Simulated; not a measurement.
Structure: KPO4H2 (Fdd2) from a database structure, at its r2SCAN minimum. The symmetry is Fdd2 (No. 43, orthorhombic); a = 10.518 Å, b = 10.598 Å, c = 6.945 Å in the conventional setting, 12.10 Å³ an atom. K has 8 O at 2.79–2.94 Å; H has 2 O at 1.03–1.49 Å; P has 4 O at 1.51–1.58 Å; O has 1 H at 1.49 Å and 1 P at 1.51 Å and 2 K at 2.79–2.84 Å; O has 1 H at 1.03 Å and 1 P at 1.58 Å and 2 K at 2.84–2.94 Å.

```
K H P O
1.0
     0.00000    5.29921    3.47266
     5.25907    0.00000    3.47266
     5.25907    5.29921    0.00000
K H P O
2 4 2 8
Direct
  0.75308 0.75308 0.24692
  0.00308 0.00308 0.49692
  0.83937 0.40120 0.73073
  0.40120 0.83937 0.02869
  0.51927 0.22131 0.41063
  0.22131 0.51927 0.84880
  0.23362 0.23362 0.76638
  0.48362 0.48362 0.01638
  0.21775 0.51884 0.05002
  0.51884 0.21775 0.21340
  0.19998 0.03660 0.03225
  0.03660 0.19998 0.73116
  0.54056 0.70248 0.02750
  0.70248 0.54056 0.72945
  0.22250 0.52055 0.70944
  0.52055 0.22250 0.54752
```

The questions ask for values computed with an electronic-structure code on this geometry. The values are computed, spin-unpolarised, and not measurements.

(1) Is there a gap with r2SCAN, and of what kind?

(2) How does the gap change from r2SCAN to PBE (6×6×6)?

(3) Estimate the gap with HSE06 on 4×4×4.

(4) What does PBE0 give for the gap (4×4×4 mesh)?

Answers

(1) r2SCAN gives a direct gap of 6.28 eV at Γ.

(2) With PBE the gap is 5.69 eV and direct, at Γ. The gap differs by -0.59 eV from r2SCAN's.

(3) HSE06 gives an indirect gap of 7.420 eV, from T to Γ; the least direct gap is 7.423 eV at Γ. Least and direct gap differ so little that the kind isn't settled. The gap differs by +1.14 eV from r2SCAN's.

(4) With PBE0 the valence top lies at T and the conduction bottom at Γ, 8.189 eV higher; the smallest vertical gap, at Γ, is 8.193 eV. Least and direct gap differ so little that the kind isn't settled. The gap differs by +1.91 eV from r2SCAN's.

The meshes of the hybrids are coarse, so their gaps aren't converged to the digits shown.

Wall time of the runs with 16 atoms in the input: r2SCAN single point, 16 s; PBE band structure, 21 s; r2SCAN relaxation, 59 s; PBE relaxation, 78 s; HSE06 single point, 1.7 min; PBE0 single point, 1.9 min. They ran on one NVIDIA H100 GPU, with 2 threads of AMD EPYC 7R13 (Zen 3). Each time covers all that its run computed. The hosts were shared with other jobs. The program was a development build.
